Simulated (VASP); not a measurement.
A run of VASP 6.6.1:

Contents of INCAR:

```
ALGO     = Normal         # electronic algorithm
EDIFF    = 1E-6           # SCF threshold, eV
EDIFFG   = -0.01          # ionic threshold
ENCUT    = 600            # plane-wave cutoff, eV
GGA      = PE             # functional
IBRION   = 2              # ionic algorithm
ISIF     = 3              # what is computed and relaxed
ISMEAR   = 0              # smearing method
IVDW     = 12             # dispersion correction
KPAR     = 4            
LASPH    = True           # aspherical terms in the spheres
LATTICE_CONSTRAINTS= .TRUE. .TRUE. .FALSE.
LCHARG   = False          # write CHGCAR
LREAL    = False          # projectors in reciprocal space
LWAVE    = False          # write WAVECAR
NELM     = 80             # most SCF steps
NSW      = 90             # ionic steps
PREC     = Accurate       # precision mode
SIGMA    = 0.03           # smearing width, eV
```

Contents of KPOINTS:

```
k-points
0
Gamma
  12 12 1
```

Contents of POSCAR:

```
TaS2
1.0
    3.3140000000      0.0000000000      0.0000000000
   -1.6570000000      2.8700081900      0.0000000000
    0.0000000000      0.0000000000     21.1161872000
S Ta
2 1
Direct
    0.6666666700      0.3333333300      0.4262133100
    0.6666666700      0.3333333300      0.5737866900
    0.0000000000      0.0000000000      0.5000000000
```

Potentials or basis: VASP PAW PBE potentials, release 64 (S, Ta_pv).

Run with:

```sh
$ cat potpaw_PBE.64/S/POTCAR potpaw_PBE.64/Ta_pv/POTCAR > POTCAR
$ mpirun -np 4 vasp_std > vasp.out
```

Hardware: 4 MPI ranks on Intel(R) Xeon(R) Platinum 8488C (Sapphire Rapids), on a shared host.

How long does it take, and how much memory?

Wall time 68 s on 4 MPI ranks on Intel(R) Xeon(R) Platinum 8488C (Sapphire Rapids), on a shared host, peak memory 0.45 GiB a rank. Counts: scf iterations 41, k points 19, ion steps 5.
